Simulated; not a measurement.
SnS:

```
CELL_PARAMETERS angstrom
2.07400 -5.74000 0.00000
2.07400 5.74000 0.00000
0.00000 0.00000 4.17700
ATOMIC_POSITIONS crystal
Sn 0.12000 0.88000 0.75000
Sn 0.88000 0.12000 0.25000
S 0.34900 0.65100 0.75000
S 0.65100 0.34900 0.25000
```

Measurements of this composition are mostly on another form, of space group No. 62.

```yaml
Program: an electronic-structure code
Task: relaxation of cell and atoms
Functional: revPBE
Dispersion: D3(BJ)
Potentials_or_basis: built-in PAW
Cutoff: "420 eV (not typed: the program's choice for these potentials)"
k_mesh: 7 × 7 × 7
Occupations: fermi-dirac, width 0.05 eV
Spin: no spin polarisation
```

At the start: volume 24.86 Å³/atom.

How do energy, volume and symmetry change on relaxing?

It ends after 8 steps and the volume is 22.82 Å³/atom (-8.2 %); space group Cmcm (No. 63, to 0.05 Å).

The path:
| step | energy change (eV) | largest force (eV/Å) | volume (Å³) |
| --- | --- | --- | --- |
| 1 | 0.0000 | 0.3931 | 99.45 |
| 2 | -0.0327 | 0.5543 | 87.55 |
| 3 | -0.1170 | 0.1233 | 90.44 |
| 4 | -0.1185 | 0.0613 | 93.25 |
| 5 | -0.1251 | 0.0283 | 91.47 |
| 6 | -0.1253 | 0.0065 | 91.26 |
| 7 | -0.1253 | 0.0054 | 91.27 |
| 8 | -0.1237 | 0.0051 | 91.27 |

Final structure:
```xyz
4
Lattice="2.0164 -5.6063 0.0000 2.0164 5.6063 0.0000 0.0000 0.0000 4.0368" Properties=species:S:1:pos:R:3 pbc="T T T"
Sn    2.0164    4.2457    3.0276
Sn    2.0164   -4.2457    1.0092
S     2.0164    1.6469    3.0276
S     2.0164   -1.6469    1.0092
```

Caveat: the plane-wave basis is chosen anew once the cell has moved, so the energies of steps on either side of that aren't comparable; the PAW data sets come from PBE, with cores solved anew for the run's functional, which leaves a small shift of forces and pressure.

Timing: the revPBE+D3(BJ) cell relaxation behind this (4 atoms in its input) took 38 s of wall time on 2 threads of Arm Neoverse V1, with a peak memory of 0.46 GiB. The command was `dft run input.yaml --threads 2 --pin off --max-ram 5120MiB --backend cpu --events-out ev --progress --plain --runs-dir out`. The host was shared, and the program was a development build.
